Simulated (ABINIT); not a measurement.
Input of an ABINIT 10.8.3 (patched build) run:

The input run.abi:

```
# Datasets
ndtset 2

# Pseudopotentials
pp_dirpath "./"
pseudos "Yb.GGA_PBE-JTH.xml, S.GGA_PBE-JTH.xml"

# Structure
acell 3*1.0
rprim
     0.0000000000     5.1949147910     5.1949147910
     5.1949147910     0.0000000000     5.1949147910
     5.1949147910     5.1949147910     0.0000000000
ntypat 2
znucl 70 16
natom 2
typat 1 2
chkprim 0
chksymtnons 0
tolsym 1.0e-6
xred
            1/2            1/2            1/2
            0.0            0.0            0.0

# Plane-wave basis
ecut 544.227725 eV
pawecutdg 40.0
pawxcdev 0
ecutsm 0.5

# k points
ngkpt 4 4 4
nshiftk 4
shiftk
     0.5000000000     0.5000000000     0.5000000000
     0.5000000000     0.0000000000     0.0000000000
     0.0000000000     0.5000000000     0.0000000000
     0.0000000000     0.0000000000     0.5000000000

# Exchange and correlation
ixc -116133

# Bands and occupations
nband 27
occopt 3
tsmear 0.05 eV

# Spin
nsppol 2
spinat
     0.0000000000     0.0000000000     1.0000000000
     0.0000000000     0.0000000000     0.0000000000

# SCF cycle
nstep 80

# Output
prteig 0
prtebands 0
prtwf 0
prtden 0
prtpot 0

# Dataset 1: ground state
kptopt1 1
tolvrs1 1.0e-11
prtwf1 1
tolwfr1 1.0e-14
nbdbuf1 4
nline1 6

# Dataset 2: response at q = 0 to atomic displacements
rfphon2 1
rfatpol2 1 2
rfdir2 1 1 1
getwfk2 1
kptopt2 2
nqpt2 1
qpt2 0.0 0.0 0.0
tolvrs2 1.0e-9
```

Contents of mrgddb.in:

```
merged_DDB
YbS
2
runo_DS1_DDB
runo_DS2_DDB
```

Contents of anaddb.abi:

```
ddb_filepath "merged_DDB"
output_file "anaddb.abo"
outdata_prefix "ana"
asr 1
chneut 0
dipdip 0
dieflag 0
enunit 0
eivec 1
nph1l 1
qph1l 0.0 0.0 0.0 1.0
```

Potentials or basis: JTH PAW PBE v2.0.

The run is started by

```bash
$ mpirun --bind-to none -np 4 abinit run.abi > log 2>&1
$ mrgddb < mrgddb.in > mrgddb.log 2>&1
$ anaddb anaddb.abi > anaddb.log 2>&1
```

(1) Estimate the highest phonon frequency at Γ, LO-TO splitting left out.

(2) What does it give for the net moment?

Answers

(1) 243 cm⁻¹.

(2) 0.00 μB per cell.

Caveat: the mesh is coarse for a metal's response; small starting moments can end in a higher magnetic state in this program; this build's spin-polarised response under this functional may be imprecise.

Run time: the PBEsol phonon run behind this took 5.4 min on 4 MPI ranks of AMD EPYC 7R43 (Zen 3). The host was shared, so the time is rough.
